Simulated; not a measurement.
**Ag: the effect of functional**

Ag:

```
CELL_PARAMETERS angstrom
-1.63328 1.63328 1.63328
1.63328 -1.63328 1.63328
1.63328 1.63328 -1.63328
ATOMIC_POSITIONS crystal
Ag 0.00000 0.00000 0.00000
```

This isn't the form of Ag at room conditions, which is fcc.

The cell isn't the ideal one: volume scaled by 0.96.

Alike in all runs:

| Quantity | Value |
| --- | --- |
| Program | unnamed code |
| Task | single point |
| Potentials or basis | all-electron LAPW, scalar-relativistic |
| Cutoff | 252 eV (chosen from the basis error) |
| Basis error allowed | 0.001 eV/atom |
| k mesh | 11 × 11 × 11 |
| Occupations | fermi-dirac, width 0.05 eV |
| Spin | no spin polarisation |

```csv
functional,pressure (GPa)
LDA,-8.4
PBEsol,?
r2SCAN,0.0
```

Problem. What does the run with functional PBEsol give?

Solution. Pressure -3.9 GPa.

Cost: 3 timed runs behind this took 4.1 to 6.8 s of wall time each, on one thread of Arm Neoverse N1 or Arm Neoverse V1. The hosts were shared, so the times are rough. The program was a development build.
